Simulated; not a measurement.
MgO₂ (R-3m), symmetry broken, then relaxed

Level of theory: DFT r2SCAN, scalar-relativistic, plane waves, PAW. The runs took a 500 eV cutoff, a Γ-centred 6×6×6 mesh and Gaussian smearing (0.05 eV). No spin polarisation. Energies are free energies at this smearing, counted from the undisturbed cell; pressure is positive in compression.

The undisturbed cell (relaxed at this level; it needn't be the usual structure):

```
CELL_PARAMETERS angstrom
-3.15696 1.82267 -3.46195
3.15696 1.82267 -3.46195
0.00000 -3.64534 -3.46195
ATOMIC_POSITIONS crystal
Mg 0.50000 0.00000 0.50000
Mg 0.00000 0.50000 0.50000
Mg 0.50000 0.50000 0.00000
Mg 0.00000 0.00000 0.00000
O 0.07088 0.57088 0.07088
O 0.57088 0.07088 0.07088
O 0.07088 0.07088 0.57088
O 0.57088 0.57088 0.57088
O 0.92912 0.42912 0.92912
O 0.42912 0.92912 0.92912
O 0.92912 0.92912 0.42912
O 0.42912 0.42912 0.42912
```

The atoms are displaced (Å, in the unstrained cell):

```csv
atom,ux,uy,uz
Mg1,0.012,0.006,-0.200
Mg2,0.012,0.006,-0.200
Mg3,0.012,0.006,-0.200
Mg4,0.012,0.006,-0.200
O5,-0.006,-0.003,0.100
O6,-0.006,-0.003,0.100
O7,-0.006,-0.003,0.100
O8,-0.006,-0.003,0.100
O9,-0.006,-0.003,0.100
O10,-0.006,-0.003,0.100
O11,-0.006,-0.003,0.100
O12,-0.006,-0.003,0.100
```

Cell and atoms are then relaxed.

Q: Does the relaxation return to the undisturbed structure?

A: Yes (up to a choice of domain or origin): same space group and volume, and an energy 0.0 meV/atom from it. The disturbance itself cost 105.8 meV/atom. The final space group reads R-3m (tolerance 0.05 Å) and the volume changes by -0.03 %.

Final structure:

```
Mg O
1.0
    -3.15665    1.82255   -3.46153
     3.15674    1.82255   -3.46161
     0.00005   -3.64502   -3.46153
Mg O
4 8
Direct
  0.50001 0.00002 0.50001
  0.00001 0.50002 0.50001
  0.50001 0.50002 0.00001
  0.00001 0.00002 0.00001
  0.07086 0.57092 0.07086
  0.57086 0.07092 0.07086
  0.07086 0.07092 0.57086
  0.57086 0.57092 0.57086
  0.92913 0.42906 0.92913
  0.42913 0.92906 0.92913
  0.92913 0.92906 0.42913
  0.42913 0.42906 0.42913
```

The relaxation, step by step (energy from the first step; small jumps at an unchanged geometry come where the plane waves are selected anew for the new cell):

```csv
step,ΔE (meV/atom),largest force component (eV/Å),pressure (GPa)
1,0.0,1.952,4.16
2,-42.3,1.529,2.74
3,-77.0,1.286,-5.70
4,-105.4,0.182,-0.59
5,-105.8,0.001,0.04
6,-105.8,0.001,0.04
```

Frames along the relaxation (Å, eV/Å):

```xyz
12
Lattice="-3.157 1.823 -3.462 3.157 1.823 -3.462 0.000 -3.645 -3.462" Properties=species:S:1:pos:R:3:forces:R:3 pbc="T T T" step=1
Mg   -1.567   -0.905   -3.662   -0.212   -0.118    1.952
Mg    1.590   -0.905   -3.662   -0.212   -0.118    1.952
Mg    0.012    1.829   -3.662   -0.212   -0.118    1.952
Mg    0.012    0.006   -0.200   -0.212   -0.118    1.952
O     1.573    0.908   -2.367    0.023    0.013   -1.043
O    -1.584    0.908   -2.367    0.023    0.013   -1.043
O    -0.006   -1.826   -2.367    0.023    0.013   -1.043
O    -0.006   -0.003   -5.829    0.023    0.013   -1.043
O    -1.584   -0.915   -7.819    0.189    0.105   -0.909
O     1.573   -0.915   -7.819    0.189    0.105   -0.909
O    -0.006    1.819   -7.819    0.189    0.105   -0.909
O    -0.006   -0.003   -4.357    0.189    0.105   -0.909
12
Lattice="-3.181 1.833 -3.419 3.178 1.835 -3.416 -0.003 -3.671 -3.419" Properties=species:S:1:pos:R:3:forces:R:3 pbc="T T T" step=2
Mg   -1.583   -0.914   -3.572   -0.151   -0.084    1.529
Mg    1.597   -0.913   -3.570   -0.151   -0.084    1.529
Mg    0.008    1.839   -3.570   -0.151   -0.084    1.529
Mg    0.009    0.005   -0.152   -0.151   -0.084    1.529
O     1.584    0.915   -2.370    0.025    0.014   -0.677
O    -1.595    0.914   -2.371    0.025    0.014   -0.677
O    -0.006   -1.838   -2.371    0.025    0.014   -0.677
O    -0.008   -0.004   -5.789    0.025    0.014   -0.677
O    -1.599   -0.923   -7.733    0.127    0.070   -0.852
O     1.581   -0.922   -7.731    0.127    0.070   -0.852
O    -0.008    1.830   -7.731    0.127    0.070   -0.852
O    -0.007   -0.004   -4.313    0.127    0.070   -0.852
12
Lattice="-3.135 1.816 -3.588 3.142 1.814 -3.597 0.006 -3.623 -3.588" Properties=species:S:1:pos:R:3:forces:R:3 pbc="T T T" step=3
Mg   -1.565   -0.903   -3.579    0.001    0.001   -0.100
Mg    1.574   -0.904   -3.583    0.001    0.001   -0.100
Mg    0.004    1.815   -3.583    0.001    0.001   -0.100
Mg    0.000    0.000    0.009    0.001    0.001   -0.100
O     1.573    0.908   -2.574   -0.003   -0.001    1.286
O    -1.566    0.909   -2.570   -0.003   -0.001    1.286
O     0.004   -1.810   -2.570   -0.003   -0.001    1.286
O     0.008    0.005   -6.163   -0.003   -0.001    1.286
O    -1.559   -0.900   -8.208    0.001    0.001   -1.186
O     1.579   -0.901   -8.212    0.001    0.001   -1.186
O     0.009    1.818   -8.212    0.001    0.001   -1.186
O     0.005    0.003   -4.620    0.001    0.001   -1.186
12
Lattice="-3.161 1.825 -3.470 3.162 1.826 -3.471 0.000 -3.650 -3.470" Properties=species:S:1:pos:R:3:forces:R:3 pbc="T T T" step=4
Mg   -1.580   -0.912   -3.469    0.000    0.000   -0.005
Mg    1.581   -0.912   -3.470    0.000    0.000   -0.005
Mg    0.001    1.826   -3.470    0.000    0.000   -0.005
Mg    0.000    0.000    0.000    0.000    0.000   -0.005
O     1.581    0.913   -2.469    0.000    0.000   -0.177
O    -1.580    0.913   -2.469    0.000    0.000   -0.177
O     0.000   -1.825   -2.469    0.000    0.000   -0.177
O     0.001    0.001   -5.939    0.000    0.000   -0.177
O    -1.580   -0.912   -7.941    0.000    0.000    0.182
O     1.582   -0.912   -7.942    0.000    0.000    0.182
O     0.001    1.826   -7.942    0.000    0.000    0.182
O     0.000    0.000   -4.472    0.000    0.000    0.182
12
Lattice="-3.157 1.823 -3.462 3.157 1.823 -3.462 0.000 -3.645 -3.462" Properties=species:S:1:pos:R:3:forces:R:3 pbc="T T T" step=5
Mg   -1.578   -0.911   -3.462    0.000    0.000    0.001
Mg    1.578   -0.911   -3.462    0.000    0.000    0.001
Mg    0.000    1.823   -3.462    0.000    0.000    0.001
Mg    0.000    0.000    0.000    0.000    0.000    0.001
O     1.579    0.911   -2.467   -0.001   -0.001    0.000
O    -1.578    0.911   -2.467   -0.001   -0.001    0.000
O     0.000   -1.822   -2.467   -0.001   -0.001    0.000
O     0.000    0.000   -5.928   -0.001   -0.001    0.000
O    -1.578   -0.911   -7.918    0.001    0.001   -0.001
O     1.578   -0.911   -7.918    0.001    0.001   -0.001
O     0.000    1.822   -7.918    0.001    0.001   -0.001
O     0.000    0.000   -4.456    0.001    0.001   -0.001
12
Lattice="-3.157 1.823 -3.462 3.157 1.823 -3.462 0.000 -3.645 -3.462" Properties=species:S:1:pos:R:3:forces:R:3 pbc="T T T" step=6
Mg   -1.578   -0.911   -3.462    0.000    0.000    0.001
Mg    1.578   -0.911   -3.462    0.000    0.000    0.001
Mg    0.000    1.823   -3.462    0.000    0.000    0.001
Mg    0.000    0.000    0.000    0.000    0.000    0.001
O     1.579    0.911   -2.467   -0.001   -0.001    0.000
O    -1.578    0.911   -2.467   -0.001   -0.001    0.000
O     0.000   -1.822   -2.467   -0.001   -0.001    0.000
O     0.000    0.000   -5.928   -0.001   -0.001    0.000
O    -1.578   -0.911   -7.918    0.001    0.001   -0.001
O     1.578   -0.911   -7.918    0.001    0.001   -0.001
O     0.000    1.822   -7.918    0.001    0.001   -0.001
O     0.000    0.000   -4.456    0.001    0.001   -0.001
```

Cost: 3 runs of about 9.3 core-minutes in all, on Oxide Virtual Turin-like Processor (Zen 5) (shared hosts).